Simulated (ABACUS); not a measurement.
# CrSBr (Pmmn) in ABACUS: notebook

The runs below take CrSBr through band structure, equation of state, with LDA, PBE.

Everything below comes from runs of ABACUS 3.10.1. Logs are shortened: lines on timing, memory, paths and dates and some standing lists are left out, and cuts for length are marked.

**What was measured.**

From “Large Exciton Binding Energy in the Bulk van der Waals Magnet CrSBr”, 2024, arxiv:2403.13897, for a bulk crystal of CrSBr: band gap 1.5 ± 0.2 eV.

How close the calculation comes is told below.

### Step 1. The crystal as given

Symmetry: Pmmn, No. 59, orthorhombic system. Conventional cell: a = 3.540 Å, b = 4.755 Å, c = 8.394 Å, α = 90.00°, β = 90.00°, γ = 90.00°. Br (site symmetry mm2) is surrounded by 2 Cr at 2.51 Å. Around Cr (site symmetry mm2) lie 4 S at 2.39 to 2.42 Å and 2 Br at 2.51 Å. Around S (site symmetry mm2) lie 4 Cr at 2.39 to 2.42 Å.

The cell is a database's computed one.

### Step 2. Band structure, LDA, collinear spin, ferromagnetic start

Input file INPUT:

```
INPUT_PARAMETERS
suffix              CrSBr
calculation         nscf
basis_type          pw
pseudo_dir          ./
symmetry            -1
dft_functional      pz
ecutwfc             121.0
pseudo_rcut         7
nspin               2
nbands              54
ks_solver           dav
smearing_method     fd
smearing_sigma      0.00367493
scf_thr             1e-08
scf_nmax            100
mixing_type         broyden
mixing_beta         0.4
init_chg            file
pw_diag_thr         1e-07
out_band            1
kpar                4
```

Input file STRU:

```
ATOMIC_SPECIES
Br 79.9040 Br.upf
Cr 51.9961 Cr.upf
S 32.0600 S.upf

LATTICE_CONSTANT
1.8897261246

LATTICE_VECTORS
3.5404561400 0.0000000000 0.0000000000
0.0000000000 4.7554718500 0.0000000000
0.0000000000 0.0000000000 8.3940423500

ATOMIC_POSITIONS
Cartesian

Br
0.0
2
1.7702280700 2.3777359250 2.8039638698 1 1 1 mag 0
0.0000000000 0.0000000000 5.5900784802 1 1 1 mag 0

Cr
0.0
2
0.0000000000 2.3777359250 1.0178330356 1 1 1 mag 3
1.7702280700 0.0000000000 7.3762093144 1 1 1 mag 3

S
0.0
2
0.0000000000 0.0000000000 0.5917679822 1 1 1 mag 0
1.7702280700 2.3777359250 7.8022743678 1 1 1 mag 0
```

Input file KPT:

```
K_POINTS
16
Line
0.00000000 0.00000000 0.00000000 6 // G
0.50000000 0.00000000 0.00000000 6 // X
0.50000000 0.50000000 0.00000000 6 // S
0.00000000 0.50000000 0.00000000 6 // Y
0.00000000 0.00000000 0.00000000 6 // G
0.00000000 0.00000000 0.50000000 6 // Z
0.50000000 0.00000000 0.50000000 6 // U
0.50000000 0.50000000 0.50000000 6 // R
0.00000000 0.50000000 0.50000000 6 // T
0.00000000 0.00000000 0.50000000 1 // Z
0.00000000 0.50000000 0.00000000 6 // Y
0.00000000 0.50000000 0.50000000 1 // T
0.50000000 0.00000000 0.50000000 6 // U
0.50000000 0.00000000 0.00000000 1 // X
0.50000000 0.50000000 0.00000000 6 // S
0.50000000 0.50000000 0.50000000 1 // R
```

Potentials or basis: PseudoDojo NC SR 0.4.1 LDA stringent, plane waves.

Started as:

```
$ OMP_NUM_THREADS=1 mpirun -np 4 abacus > log
```

running log:

```text
ABACUS v3.10.1

               Atomic-orbital Based Ab-initio Computation at UStc

 ------------------------------------------------------------------------------------

 READING GENERAL INFORMATION
                           global_out_dir = OUT.CrSBr/
                           global_in_card = INPUT
                               pseudo_dir = ./
                              orbital_dir =
                                    DSIZE = 4
                                    GSIZE = 1

 READING UNITCELL INFORMATION
                                    ntype = 3
                  lattice constant (Bohr) = 1.88973
              lattice constant (Angstrom) = 1

 READING ATOM TYPE 1
                               atom label = Br
                      L=0, number of zeta = 1
                      L=1, number of zeta = 1
                      L=2, number of zeta = 1
             number of atom for this type = 2
               magnetization of element 1 = 0

 READING ATOM TYPE 2
                               atom label = Cr
                      L=0, number of zeta = 1
                      L=1, number of zeta = 1
                      L=2, number of zeta = 1
             number of atom for this type = 2
               magnetization of element 2 = 3

 READING ATOM TYPE 3
                               atom label = S
                      L=0, number of zeta = 1
                      L=1, number of zeta = 1
                      L=2, number of zeta = 1
             number of atom for this type = 2
               magnetization of element 3 = 0

                        TOTAL ATOM NUMBER = 6
CARTESIAN COORDINATES ( UNIT =       1.889726124600 Bohr ).
    atom                   x                   y                   z     mag                  vx                  vy                  vz
tauc_Br1            1.7702280700        2.3777359250        2.8039638698  0.0000        0.0000000000        0.0000000000        0.0000000000
tauc_Br2            0.0000000000        0.0000000000        5.5900784802  0.0000        0.0000000000        0.0000000000        0.0000000000
tauc_Cr1            0.0000000000        2.3777359250        1.0178330356  3.0000        0.0000000000        0.0000000000        0.0000000000
tauc_Cr2            1.7702280700        0.0000000000        7.3762093144  3.0000        0.0000000000        0.0000000000        0.0000000000
tauc_S1            0.0000000000        0.0000000000        0.5917679822  0.0000        0.0000000000        0.0000000000        0.0000000000
tauc_S2            1.7702280700        2.3777359250        7.8022743678  0.0000        0.0000000000        0.0000000000        0.0000000000

                          Volume (Bohr^3) = 953.719
                             Volume (A^3) = 141.326

 Lattice vectors: (Cartesian coordinate: in unit of a_0)
             +3.54046                  +0                  +0
                   +0            +4.75547                  +0
                   +0                  +0            +8.39404
 Reciprocal vectors: (Cartesian coordinate: in unit of 2 pi/a_0)
            +0.282449                  -0                  +0
                   -0           +0.210284                  -0
                   +0                  -0           +0.119132
 The esolver type has been set to : ksdft_pw

                PAO radial cut off (Bohr) = 7

 Read in pseudopotential file is Br.upf
                     pseudopotential type = NC
          exchange-correlation functional = SLA PW NOGXNOGC
                 nonlocal core correction = 1
                        valence electrons = 17
                                     lmax = 2
                           number of zeta = 3
                     number of projectors = 6
                           L of projector = 0
                           L of projector = 0
                           L of projector = 1
                           L of projector = 1
                           L of projector = 2
                           L of projector = 2
 XC functional updated to : pz
          exchange-correlation functional = PZ
                PAO radial cut off (Bohr) = 7

 Read in pseudopotential file is Cr.upf
                     pseudopotential type = NC
          exchange-correlation functional = SLAPWNOGXNOGC
                 nonlocal core correction = 1
                        valence electrons = 14
                                     lmax = 2
                           number of zeta = 4
                     number of projectors = 6
                           L of projector = 0
                           L of projector = 0
                           L of projector = 1
                           L of projector = 1
                           L of projector = 2
                           L of projector = 2
 XC functional updated to : pz
          exchange-correlation functional = PZ
                PAO radial cut off (Bohr) = 7

 Read in pseudopotential file is S.upf
                     pseudopotential type = NC
          exchange-correlation functional = SLAPWNOGXNOGC
                 nonlocal core correction = 1
                        valence electrons = 6
                                     lmax = 2
                           number of zeta = 2
                     number of projectors = 6
                           L of projector = 0
                           L of projector = 0
                           L of projector = 1
                           L of projector = 1
                           L of projector = 2
                           L of projector = 2
 XC functional updated to : pz
          exchange-correlation functional = PZ
     initial pseudo atomic orbital number = 46
 The readin total magnetization is 6

 SETUP THE ELECTRONS NUMBER
            electron number of element Br = 17
      total electron number of element Br = 34
            electron number of element Cr = 14
      total electron number of element Cr = 28
             electron number of element S = 6
       total electron number of element S = 12
            AUTOSET number of electrons:  = 74
                           occupied bands = 37
                                   NBANDS = 54
                                   NLOCAL = 54

%%%%%%%%%%%%%%%%%%%%%%%%%%%%%%%%%%%%%%%%%%%%%%%%%%%%%%%%%%%%%%%%%%%%%%%%%%%%%%%%%%%%%%%%%%%%%%%%%%%%%%%%%%
 Warning: the number of valence electrons in pseudopotential > 7 for Br: [Ar] 3d10 4s2 4p5
 Warning: the number of valence electrons in pseudopotential > 6 for Cr: [Ar] 3d5 4s1
 Pseudopotentials with additional electrons can yield (more) accurate outcomes, but may be less efficient.
 If you're confident that your chosen pseudopotential is appropriate, you can safely ignore this warning.
%%%%%%%%%%%%%%%%%%%%%%%%%%%%%%%%%%%%%%%%%%%%%%%%%%%%%%%%%%%%%%%%%%%%%%%%%%%%%%%%%%%%%%%%%%%%%%%%%%%%%%%%%%

 SETUP THE PLANE WAVE BASIS
 energy cutoff for charge/potential (unit:Ry) = 484
            fft grid for charge/potential = [ 48, 64, 120 ]
                        fft grid division = [ 1, 1, 1 ]
        big fft grid for charge/potential = [ 48, 64, 120 ]
                                     nbxx = 368640
                                     nrxx = 368640

 SETUP PLANE WAVES FOR CHARGE/POTENTIAL
                    number of plane waves = 171495
                         number of sticks = 2325

 PARALLEL PW FOR CHARGE/POTENTIAL
     PROC   COLUMNS(POT)             PW
        1           2325         171495
 --------------- sum -------------------
        1           2325         171495
                            number of |g| = 22954
                                  max |g| = 43.7807
                                  min |g| = 0

----------- Double Check Mixing Parameters Begin ------------
mixing_type: broyden
mixing_beta: 0.4
mixing_gg0: 1
mixing_gg0_min: 0.1
mixing_beta_mag: 1.6
mixing_gg0_mag: 0
mixing_ndim: 8
----------- Double Check Mixing Parameters End ------------

 SETUP K-POINTS
                                    nspin = 2
                                   nkstot = 76
K-POINTS DIRECT COORDINATES
 KPOINTS    DIRECT_X    DIRECT_Y    DIRECT_Z  WEIGHT
       1  0.00000000  0.00000000  0.00000000  1.0000
       2  0.08333333  0.00000000  0.00000000  1.0000
       3  0.16666667  0.00000000  0.00000000  1.0000
       4  0.25000000  0.00000000  0.00000000  1.0000
       5  0.33333333  0.00000000  0.00000000  1.0000
       6  0.41666667  0.00000000  0.00000000  1.0000
[... 22 lines left out ...]
      29  0.00000000  0.00000000  0.33333333  1.0000
      30  0.00000000  0.00000000  0.41666667  1.0000
[... 46 further k points ...]

           k-point number in this process = 19
       minimum distributed K point number = 19
                             nks(nspin=2) = 38
                          nkstot(nspin=2) = 152

[... K-POINTS CARTESIAN COORDINATES: 38 rows ...]

[... K-POINTS DIRECT COORDINATES: 38 rows ...]

 SETUP PLANE WAVES FOR WAVE FUNCTIONS
     energy cutoff for wavefunc (unit:Ry) = 121
              fft grid for wave functions = [ 48, 64, 120 ]
                    number of plane waves = 25087
                         number of sticks = 645

 PARALLEL PW FOR WAVE FUNCTIONS
     PROC   COLUMNS(POT)             PW
        1            645          25087
 --------------- sum -------------------
        1            645          25087

 SETUP NONLOCAL PSEUDOPOTENTIALS IN PLANE WAVE BASIS
 Br non-local projectors:
 projector 1 L=0
 projector 2 L=0
 projector 3 L=1
 projector 4 L=1
 projector 5 L=2
 projector 6 L=2
 Cr non-local projectors:
 projector 1 L=0
 projector 2 L=0
 projector 3 L=1
 projector 4 L=1
 projector 5 L=2
 projector 6 L=2
 S non-local projectors:
 projector 1 L=0
 projector 2 L=0
 projector 3 L=1
 projector 4 L=1
 projector 5 L=2
 projector 6 L=2
      TOTAL NUMBER OF NONLOCAL PROJECTORS = 108

 Init Non-Local PseudoPotential table :
 Init Non-Local-Pseudopotential done.

                                     npwx = 21482

 Make real space PAO into reciprocal space.
       max mesh points in Pseudopotential = 701
     dq(describe PAO in reciprocal space) = 0.01
                                    max q = 1324

 number of pseudo atomic orbitals for Br is 3
WARNING: norm of atomic wavefunction # 2 of atomic type Br is 0.999998, renormalized
WARNING: norm of atomic wavefunction # 3 of atomic type Br is 0.999802, renormalized

 number of pseudo atomic orbitals for Cr is 4
WARNING: norm of atomic wavefunction # 3 of atomic type Cr is 0.999274, renormalized
WARNING: norm of atomic wavefunction # 4 of atomic type Cr is 0.991092, renormalized

 number of pseudo atomic orbitals for S is 2
WARNING: norm of atomic wavefunction # 1 of atomic type S is 0.999996, renormalized
WARNING: norm of atomic wavefunction # 2 of atomic type S is 0.999712, renormalized

 -------------------------------------------
 NONSELF-CONSISTENT
 -------------------------------------------

                                 init_chg = file
 try to read charge from file
 Read in the charge density: OUT.CrSBr//CrSBr-CHARGE-DENSITY.restart

 PW ALGORITHM --------------- ION=   1  ELEC=   1--------------------------------

 k(1/152) Iter steps (avg)=15 threshold=1e-07

 k(2/152) Iter steps (avg)=18 threshold=1e-07
 k(3/152) Iter steps (avg)=27 threshold=1e-07
 k(4/152) Iter steps (avg)=22 threshold=1e-07
 k(5/152) Iter steps (avg)=21 threshold=1e-07
 k(6/152) Iter steps (avg)=25 threshold=1e-07
 k(7/152) Iter steps (avg)=21 threshold=1e-07

 k(8/152) Iter steps (avg)=17 threshold=1e-07
 k(9/152) Iter steps (avg)=15 threshold=1e-07

 k(10/152) Iter steps (avg)=15 threshold=1e-07

 k(11/152) Iter steps (avg)=17 threshold=1e-07
 k(12/152) Iter steps (avg)=17 threshold=1e-07
 k(13/152) Iter steps (avg)=21 threshold=1e-07
 k(14/152) Iter steps (avg)=18 threshold=1e-07
 k(15/152) Iter steps (avg)=20 threshold=1e-07
 k(16/152) Iter steps (avg)=18 threshold=1e-07
 k(17/152) Iter steps (avg)=19 threshold=1e-07
 k(18/152) Iter steps (avg)=19 threshold=1e-07
 k(19/152) Iter steps (avg)=17 threshold=1e-07
 k(20/152) Iter steps (avg)=18 threshold=1e-07
[... 8 lines left out ...]
 k(29/152) Iter steps (avg)=15 threshold=1e-07
 k(30/152) Iter steps (avg)=17 threshold=1e-07
 k(31/152) Iter steps (avg)=16 threshold=1e-07
 k(32/152) Iter steps (avg)=21 threshold=1e-07
 k(33/152) Iter steps (avg)=16 threshold=1e-07
 k(34/152) Iter steps (avg)=16 threshold=1e-07
 k(35/152) Iter steps (avg)=16 threshold=1e-07
 k(36/152) Iter steps (avg)=17 threshold=1e-07
 k(37/152) Iter steps (avg)=20 threshold=1e-07
 k(38/152) Iter steps (avg)=17 threshold=1e-07
[... levels at 38 k points of this process ...]

          total magnetism (Bohr mag/cell) = 6.00027
       absolute magnetism (Bohr mag/cell) = 6.49485
                        nelec for spin up = 40.0001
                      nelec for spin down = 33.9999

 Density error is 0.00000000000
                          Error Threshold = 1.00000000000e-07
----------------------------------------------------------
     Energy           Rydberg                 eV
----------------------------------------------------------
 E_KohnSham     -968.4983264175      -13177.0957427419
 E_KS(sigma->0) -968.4980302092      -13177.0917126208
 E_Harris       -968.4983264175      -13177.0957427419
 E_band         -126.9242280094      -1726.8927151793
 E_one_elec     -660.8261372960      -8991.0008545565
 E_Hartree      336.7328081201       4581.4848939741
 E_xc           -180.9323201113      -2461.7105058733
 E_Ewald        -463.4720847136      -6305.8612160440
 E_entropy(-TS) -0.0005924167        -0.0080602422
 E_descf        0.0000000000         0.0000000000
 E_exx          0.0000000000         0.0000000000
 E_Fermi        0.4823334118         6.5624827368
----------------------------------------------------------

 charge density convergence is achieved
 final etot is -13177.095743 eV
 EFERMI = 6.5624827368 eV

 STATE ENERGY(eV) AND OCCUPATIONS    NSPIN == 2
SPIN UP :
 1/19 kpoint (Cartesian) = 0.0000 0.0000 0.0000 (21423 pws)
       1       -65.7390      0.0131579
       2       -65.7376      0.0131579
       3       -54.4641      0.0131579
       4       -54.4641      0.0131579
       5       -54.4599      0.0131579
       6       -54.4599      0.0131579
[... 326 lines left out ...]
      53        15.3446    6.89893e-79
      54        15.6301    2.28460e-81

[... levels at 32 further k points ...]

 --------------------------------------------
 !FINAL_ETOT_IS -13177.09574274188 eV
 --------------------------------------------

 Output bands in file: OUT.CrSBr/BANDS_1.dat

 Output bands in file: OUT.CrSBr/BANDS_2.dat
```

It took 2 min on 4 MPI ranks of AMD EPYC 9R45 (Zen 5), shared host; peak memory 4.4 GiB.

What came out:

```
Band gap along the path : 0.10 eV, direct
```

Levels at the corners of the path, in eV from the Fermi level:
Spin up:
```tsv
point	band 36	band 37	band 38	band 39	band 40	band 41	band 42	band 43	band 44	band 45
Γ	-1.09	-1.05	-0.95	-0.34	-0.20	0.21	0.27	1.55	1.68	4.25
X	-1.05	-0.85	-0.85	-0.57	-0.57	0.16	0.16	1.51	1.51	4.75
S	-1.08	-0.82	-0.82	-0.54	-0.54	1.68	1.68	2.14	2.14	5.37
Y	-1.25	-0.63	-0.63	-0.47	-0.47	1.86	1.86	2.11	2.11	5.04
Γ	-1.09	-1.05	-0.95	-0.34	-0.20	0.21	0.27	1.55	1.68	4.25
Z	-1.14	-1.05	-1.05	-0.55	-0.01	0.09	0.39	1.63	1.65	4.82
U	-1.06	-0.85	-0.85	-0.55	-0.55	0.17	0.17	1.51	1.51	5.45
R	-1.10	-0.83	-0.83	-0.59	-0.59	1.58	1.58	2.06	2.06	6.12
T	-1.24	-0.63	-0.63	-0.57	-0.57	1.85	1.85	2.03	2.03	5.54
Z	-1.14	-1.05	-1.05	-0.55	-0.01	0.09	0.39	1.63	1.65	4.82
Y	-1.25	-0.63	-0.63	-0.47	-0.47	1.86	1.86	2.11	2.11	5.04
T	-1.24	-0.63	-0.63	-0.57	-0.57	1.85	1.85	2.03	2.03	5.54
U	-1.06	-0.85	-0.85	-0.55	-0.55	0.17	0.17	1.51	1.51	5.45
X	-1.05	-0.85	-0.85	-0.57	-0.57	0.16	0.16	1.51	1.51	4.75
S	-1.08	-0.82	-0.82	-0.54	-0.54	1.68	1.68	2.14	2.14	5.37
R	-1.10	-0.83	-0.83	-0.59	-0.59	1.58	1.58	2.06	2.06	6.12
```
Spin down:
```tsv
point	band 30	band 31	band 32	band 33	band 34	band 35	band 36	band 37	band 38	band 39
Γ	-2.67	-2.26	-1.41	-0.90	-0.82	0.68	0.75	0.88	1.58	1.75
X	-2.96	-2.27	-2.27	-2.02	-2.02	0.97	0.97	1.52	1.52	1.57
S	-3.13	-2.77	-2.77	-2.10	-2.10	1.23	1.23	1.73	1.73	1.78
Y	-2.75	-1.92	-1.92	-1.86	-1.86	0.77	0.77	1.57	1.57	1.81
Γ	-2.67	-2.26	-1.41	-0.90	-0.82	0.68	0.75	0.88	1.58	1.75
Z	-2.31	-2.14	-2.10	-0.99	-0.89	0.73	0.75	0.87	1.58	1.66
U	-3.04	-2.28	-2.28	-2.03	-2.03	1.01	1.01	1.54	1.54	1.54
R	-3.11	-2.89	-2.89	-2.00	-2.00	1.20	1.20	1.66	1.66	1.78
T	-3.01	-1.91	-1.91	-1.32	-1.32	0.76	0.76	1.56	1.56	1.74
Z	-2.31	-2.14	-2.10	-0.99	-0.89	0.73	0.75	0.87	1.58	1.66
Y	-2.75	-1.92	-1.92	-1.86	-1.86	0.77	0.77	1.57	1.57	1.81
T	-3.01	-1.91	-1.91	-1.32	-1.32	0.76	0.76	1.56	1.56	1.74
U	-3.04	-2.28	-2.28	-2.03	-2.03	1.01	1.01	1.54	1.54	1.54
X	-2.96	-2.27	-2.27	-2.02	-2.02	0.97	0.97	1.52	1.52	1.57
S	-3.13	-2.77	-2.77	-2.10	-2.10	1.23	1.23	1.73	1.73	1.78
R	-3.11	-2.89	-2.89	-2.00	-2.00	1.20	1.20	1.66	1.66	1.78
```

Caveat: the density is read from an earlier self-consistent run, whose mesh may be coarse.

(Part 1 of 2 ends here.)
